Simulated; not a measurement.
# Two states of NiF2

```
CELL_PARAMETERS angstrom
4.64980 0.00000 0.00000
0.00000 4.64980 0.00000
0.00000 0.00000 3.08307
ATOMIC_POSITIONS crystal
Ni 0.00000 0.00000 0.00000
Ni 0.50000 0.50000 0.50000
F 0.30200 0.30200 0.00000
F 0.19800 0.80200 0.50000
F 0.69800 0.69800 0.00000
F 0.80200 0.19800 0.50000
```

Level: r2SCAN; 500 eV; 5×5×8 Γ-centred mesh; gaussian occupations (width 0.0445 eV); the program, fixed geometry.

State A: Ni1 up, Ni2 down (collinear spin). State B: Ni1 up, Ni2 up (collinear spin).

Question: Which state is lower, and how do they differ?

Answer: State A is lower by 10.5 meV an atom at zero smearing.

| state | free energy (meV/atom) | largest moment in a small sphere (μB) | net moment (μB/cell) | gap on mesh (eV) | pressure (GPa) | largest force (eV/Å) |
| --- | --- | --- | --- | --- | --- | --- |
| A | 0.0 | 1.70 | 0.00 | 3.08 | -1.1 | 0.10 |
| B | 10.5 | 1.73 | 4.00 | 2.51 | -0.7 | 0.13 |

Origin: a database entry at a rescaled volume. Caveats: gaps of Fe, Co and Ni magnets come out low on these datasets; an odd or shifted mesh can miss the band edges, so this level's true gap may be smaller.

Run times: of two timed runs behind this (inputs of 6 atoms), the shorter took 63 s of wall time and the longer 82 s, on one thread (processor not recorded). The program was a development build.
